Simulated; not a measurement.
Electrostatic potentials at the Na nuclei in Na₂SO₄

Cell: a Materials Project structure (computed, not necessarily an observed phase), taken as it stands.

Space group Pnma (No. 62); a = 9.4382, b = 6.9327, c = 5.1959 Å.

```csv
site,Wyckoff,site symmetry,x,y,z
Na1,4b,-1,0.5000,0.0000,0.0000
Na5,4c,.m.,0.1434,0.7500,0.0197
S,4c,.m.,0.8210,0.7500,0.9875
O13,4c,.m.,0.6641,0.7500,0.9673
O17,4c,.m.,0.8650,0.7500,0.2614
O21,8d,1,0.8771,0.9232,0.8596
```

One atom of each set is listed.

The numbers come from a DFT calculation (r2SCAN, plane waves and PAW, scalar-relativistic, 500 eV cutoff, Γ-centred 3×3×4 k-points, Fermi–Dirac smearing 0.02 eV).

The potential at a nucleus is that of all electrons and the other nuclei. A higher potential binds the core electrons more strongly, so differences between sites of one element are the initial-state part of core-level shifts.

**Question.** Rank the Na sites by the potential at the nucleus, lowest first, and give each against the lowest.
A. Na1: 6 O at 2.26–2.48 Å
B. Na5: 8 O at 2.36–2.91 Å; also 2 O at 3.19 Å

**Answer.** A (0.00 V), B (0.73 V).

Cost: the run behind this (28 atoms in its input) took 87 s of wall time on one thread of Intel Xeon Platinum 8488C (Sapphire Rapids), with a peak memory of 1.4 GiB. The host was shared, and the program was a development build.
